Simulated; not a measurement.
The system is ZrOs.

```
Os Zr
1.0
     3.26300    0.00000    0.00000
     0.00000    3.26300    0.00000
     0.00000    0.00000    3.26300
Os Zr
1 1
Direct
  0.00000 0.00000 0.00000
  0.50000 0.50000 0.50000
```

```yaml
Program: an electronic-structure code
Task: relaxation of cell and atoms
Functional: PBEsol
Dispersion: D3(BJ)
Potentials_or_basis: built-in PAW
Cutoff: "420 eV (not typed: the program's choice for these potentials)"
k_mesh: 8 × 8 × 8
Occupations: fermi-dirac, width 0.05 eV
Spin: no spin polarisation
```

At the start: volume 17.37 Å³/atom.

Q: Where does the relaxation end?

A: It ends after 5 steps and the volume is 16.61 Å³/atom (-4.4 %); space group Pm-3m (No. 221, to 0.05 Å).

The path:
| step | energy change (eV) | largest force (eV/Å) | volume (Å³) |
| --- | --- | --- | --- |
| 1 | 0.0000 | 0.0000 | 34.74 |
| 2 | -0.0455 | 0.0000 | 33.46 |
| 3 | -0.0468 | 0.0000 | 33.23 |
| 4 | -0.0468 | 0.0000 | 33.23 |
| 5 | -0.0463 | 0.0000 | 33.23 |

Final structure:
```cif
data_structure
_symmetry_space_group_name_H-M 'P 1'
_symmetry_Int_Tables_number 1
_cell_length_a 3.2149
_cell_length_b 3.2149
_cell_length_c 3.2149
_cell_angle_alpha 90.000
_cell_angle_beta 90.000
_cell_angle_gamma 90.000
_cell_volume 33.23
loop_
_atom_site_label
_atom_site_type_symbol
_atom_site_fract_x
_atom_site_fract_y
_atom_site_fract_z
_atom_site_occupancy
Os1 Os 0.00000 0.00000 0.00000 1
Zr1 Zr 0.50000 0.50000 0.50000 1
```

Caveat: the plane-wave basis is chosen anew once the cell has moved, so the energies of steps on either side of that aren't comparable; pairwise dispersion overbinds metals, which lowers pressure and volume; the PAW data sets come from PBE, with cores solved anew for the run's functional, which leaves a small shift of forces and pressure.

Run time: the PBEsol+D3(BJ) cell relaxation behind this (2 atoms in its input) took 4.2 s (wall time) on 2 threads of Arm Neoverse V2, with a peak memory of 0.32 GiB. Launch command: `dft run input.yaml --threads 2 --pin off --max-ram 5632MiB --backend cpu --events-out ev --progress --plain --runs-dir out`. The host was shared with other jobs. The program was a development build.
